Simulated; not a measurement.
# SnAu (P6_3/mmc) under several functionals

**Experimental background.**

“Electronic structure of Au-Sn compounds grown on Au(111)”, 2019, arxiv:1911.10002 quotes, for a bulk crystal of SnAu: lattice constant a 4.322 Å; lattice constant c 5.523 Å.

Plane-wave DFT with scalar-relativistic PAW potentials. The same structure was relaxed (cell and atoms, symmetry kept) in separate runs at each level. No spin polarisation.

| level | cutoff (eV) | k mesh | V (Å³/atom) | a (Å) | c (Å) | B0 (GPa) |
| --- | --- | --- | --- | --- | --- | --- |
| PBEsol | 420 | 12×12×8 | 22.594 | 4.335 | 5.553 | 88 |
| PBE+D3(BJ) | 420 | 12×12×8 | 22.905 | 4.342 | 5.611 | – |
| r2SCAN | 500 | 12×12×8 | 23.027 | 4.355 | 5.607 | 84 |
| PBE | 420 | 12×12×8 | 23.919 | 4.414 | 5.670 | 73 |

Question: Where does LDA (420 eV, k mesh 12×12×8) fall?

Answer: V (Å³/atom) 21.981, a (Å) 4.294, c (Å) 5.506. Its volume is the smallest of the set. The usual order of volumes, LDA < PBEsol < PBE, holds here (21.981, 22.594, 23.919 Å³/atom). As a rule LDA overbinds; PBEsol, built on the gradient expansion of slowly varying densities, lies between LDA and PBE; PBE's stronger gradient term for exchange weakens bonds. Adding D3 to PBE changes the volume by -4.2 %; the term is attractive, so it pulls cells in. In metals the pairwise form ignores screening by the conduction electrons and often pulls in too far. r2SCAN lies 3.7 % under PBE in volume. B0 goes from 88.3 to 73.5 GPa as the volume grows by 5.9 %; on one curve with B' = 5.2 the volume alone, B ∝ V^(−B'), would give 65.6 GPa, and the rest of the difference is the functional's own stiffness.

For PBE: Measured lattice constant a of SnAu: 4.322 Å (quoted in “Electronic structure of Au-Sn compounds grown on Au(111)”, 2019, arxiv:1911.10002). This calculation gives 4.414 Å (+2.1 %). Against the measured lattice constant c of SnAu, 5.523 Å (quoted in “Electronic structure of Au-Sn compounds grown on Au(111)”, 2019, arxiv:1911.10002), the calculated 5.670 Å is off by +2.7 %. The calculations are for 0 K without zero-point motion, and in metals axial ratios are sensitive to mesh and smearing.

Spin–orbit coupling is left out, which can shift energies with elements as heavy as these.

Timing: 23 of the runs behind this (inputs of 4 atoms) needed 20 s to 4.4 min of wall time each (median 25 s), on 1 to 2 threads of various AMD EPYC, Arm Neoverse and Intel Xeon processors. Among them: PBE cell relaxation, 21 s on 2 threads; PBE fixed-volume relaxation (7 runs), 20 to 26 s each on one thread; PBEsol cell relaxation, 25 s on one thread; LDA cell relaxation, 31 s on 2 threads; r2SCAN fixed-volume relaxation (4 runs), 2.3 to 2.8 min each on one thread; r2SCAN cell relaxation, 4.4 min on one thread. The times give a sense of scale, and aren't a controlled comparison. The hosts were shared with other jobs. The program was a development build.
